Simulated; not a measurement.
**TiO2 with nitrogen replacing O — gradients around a point defect**

Defect: nitrogen replacing O, cell charge -1, 36 atoms; a supercell of TiO2 (rutile type, P4_2/mnm) built from a structure deposited in the COD, with all atoms left at the host's positions.

```cif
data_Ti12NO23
_symmetry_space_group_name_H-M 'Pmm2'
_symmetry_Int_Tables_number 25
_cell_length_a 6.4944
_cell_length_b 8.8722
_cell_length_c 6.4944
_cell_angle_alpha 90.000
_cell_angle_beta 90.000
_cell_angle_gamma 90.000
loop_
_atom_site_label
_atom_site_type_symbol
_atom_site_symmetry_multiplicity
_atom_site_Wyckoff_symbol
_atom_site_fract_x
_atom_site_fract_y
_atom_site_fract_z
Ti1 Ti 1 a 0.0000 0.0000 0.0000
Ti2 Ti 2 g 0.0000 0.3333 0.0000
Ti4 Ti 1 c 0.5000 0.0000 0.5000
Ti5 Ti 2 h 0.5000 0.3333 0.5000
Ti7 Ti 2 g 0.0000 0.1667 0.5000
Ti8 Ti 1 b 0.0000 0.5000 0.5000
Ti10 Ti 2 h 0.5000 0.1667 0.0000
Ti11 Ti 1 d 0.5000 0.5000 0.0000
N N 1 a 0.0000 0.0000 0.3050
O14 O 2 g 0.0000 0.3333 0.3050
O16 O 1 c 0.5000 0.0000 0.8050
O17 O 2 h 0.5000 0.3333 0.8050
O19 O 4 i 0.3050 0.1667 0.5000
O20 O 2 f 0.3050 0.5000 0.5000
O22 O 4 i 0.8050 0.1667 0.0000
O23 O 2 f 0.8050 0.5000 0.0000
O25 O 1 a 0.0000 0.0000 0.6950
O26 O 2 g 0.0000 0.3333 0.6950
O28 O 1 c 0.5000 0.0000 0.1950
O29 O 2 h 0.5000 0.3333 0.1950
```

One atom of each set is listed; the run and its k-mesh use a cell of 36 atoms with edges of 6.49, 6.49, 8.87 Å.

Method: Kohn–Sham DFT, PBE, plane waves and PAW, scalar-relativistic, 420 eV cutoff, Γ-centred 3×3×2 k-points, Fermi–Dirac smearing 0.01 eV, cell charge -1.

Conventions: |V_zz| ≥ |V_yy| ≥ |V_xx|, η = (V_xx − V_yy)/V_zz, C_Q = eQV_zz/h.

Moments used: Q(14N) = 20.44 mb; Q(47Ti) = 302.0 mb; Q(17O) = -25.58 mb.

The last gradient column comes from a run on the pure host: its own cell of 6 atoms at the same lattice, PBE, 7×7×11 k-points, atoms as given. Small differences can come from the two k-meshes. Its pressure is 5 GPa.

Q: What gradients do the nuclei at and around the defect feel?

A: The run is not spin-polarised.

| site | atoms alike | distance (Å) | to the next image (Å) | V_zz (10²¹ V/m²) | η | C_Q (MHz) | V_zz (η) in the pure host |
| --- | --- | --- | --- | --- | --- | --- | --- |
| N | 1 | 0.00 | 6.49 | 2.09 | 0.18 | 1.03 | O 2.37 (0.95) |
| Ti7 | 2 | 1.95 | 5.43 | -4.39 | 0.49 | -32.1 | -2.27 (0.29) |
| Ti1 | 1 | 1.98 | 4.51 | 2.46 | 0.87 | 17.9 | -2.27 (0.29) |
| O25 | 1 | 2.53 | 3.96 | -1.58 | 0.55 | 0.978 | 2.37 (0.95) |
| O19 | 4 | 2.78 | 4.92 | 2.08 | 0.99 | -1.29 | 2.37 (0.95) |
| O22 | 4 | 2.78 | 4.92 | -2.66 | 0.92 | 1.64 | 2.37 (0.95) |
| O14 | 2 | 2.96 | 5.91 | 2.21 | 0.72 | -1.37 | 2.37 (0.95) |
| O28 | 1 | 3.32 | 3.32 | -2.51 | 0.96 | 1.55 | 2.37 (0.95) |
| Ti4 | 1 | 3.49 | 3.49 | -2.41 | 0.50 | -17.6 | -2.27 (0.29) |
| Ti2 | 2 | 3.56 | 5.40 | -2.09 | 0.08 | -15.2 | -2.27 (0.29) |
| O26 | 2 | 3.89 | 4.94 | 2.29 | 0.68 | -1.42 | 2.37 (0.95) |
| Ti10 | 2 | 4.08 | 4.08 | -1.94 | 0.04 | -14.1 | -2.27 (0.29) |
| O17 | 2 | 5.46 | 5.46 | -2.48 | 0.98 | 1.54 | 2.37 (0.95) |
| Ti11 | 1 | 5.84 | 5.84 | -2.17 | 0.21 | -15.8 | -2.27 (0.29) |

The nearest sites are listed, then the nearest (where missing) and the farthest of each element: 14 of 20 sites, with |V_zz| up to 2.69 on the others.

Against the pure host, among the host's own atoms, the gradient tensor moves most on Ti1 at 1.98 Å, by 3.76 along its most changed direction (V_zz from -2.27 to 2.46, now along another axis); on Ti11, the farthest listed (5.84 Å), it moves by 0.16. On Ti1, O25, O22, O28 and O17 the largest value lies along another axis than in the host, so the two V_zz can't be compared directly.

The impurity has 3 Ti at 1.95–1.98 Å.

The defect repeats with the cell of 36 atoms, so it feels its images. O28, Ti4, Ti10, O17 and Ti11 lie about as near to a second image as to the first, so V_zz and η there (zeros too) aren't those beside a lone defect. A uniform background compensates the cell's charge. The neighbours have not yet relaxed around the defect (largest force 2.4 eV/Å), and relaxing can change the values around it severalfold. Where η is near 1 the sign of V_zz means little.

Time and hardware: of two timed runs behind this (inputs of 6 to 36 atoms), the shorter took 8.5 s of wall time and the longer 82 s, on one thread of Arm Neoverse V2 or Intel Xeon Platinum 8488C (Sapphire Rapids). Launch command: `dft run input.yaml --threads 1 --pin off --max-ram 3072MiB --backend cpu --events-out ev --progress --plain --runs-dir out`. The machines were shared with other jobs. The program was a development build.
